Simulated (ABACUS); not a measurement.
The system is Lu.

```
CELL_PARAMETERS angstrom
3.50310 0.00000 0.00000
-1.75155 3.03377 0.00000
0.00000 0.00000 5.55090
ATOMIC_POSITIONS crystal
Lu 0.66667 0.33333 0.75000
Lu 0.33333 0.66667 0.25000
```

- Program: ABACUS 3.10.1
- Task: single point
- Functional: PBE
- Potentials or basis: PseudoDojo NC SR 0.4.1 PBE standard
- Cutoff: 1361 eV
- Density cutoff: 5442 eV
- Basis: plane waves
- k mesh: 9 × 9 × 5
- Occupations: fermi-dirac, width 0.05 eV
- Spin: no spin polarisation

On this cell: largest force under 0.003 eV/Å; band gap on the k mesh none (metal or under the smearing width).

The same run follows on a disturbed copy (atoms moved at random, drawn with an rms of 0.05 Å):

```
CELL_PARAMETERS angstrom
3.50310 0.00000 0.00000
-1.75155 3.03377 0.00000
0.00000 0.00000 5.55090
ATOMIC_POSITIONS crystal
Lu 0.66872 0.33408 0.75221
Lu 0.33215 0.65927 0.24887
```

What changes?

The energy (extrapolated to zero smearing) moves by +0.5 meV/atom; largest force 0.099 eV/Å; band gap on the k mesh none (metal or under the smearing width).

Forces on the atoms (eV/Å):
```
Lu   0.004 -0.033 -0.094
Lu  -0.004  0.033  0.094
```

Of two timed runs behind this (PBE single point; inputs of 2 atoms), the shorter took 13 s of wall time and the longer 74 s, on 4 MPI ranks of AMD EPYC 9R45 (Zen 5). Launch command: `OMP_NUM_THREADS=1 mpirun -np 4 abacus > log`. The hosts were shared, so the times are rough.
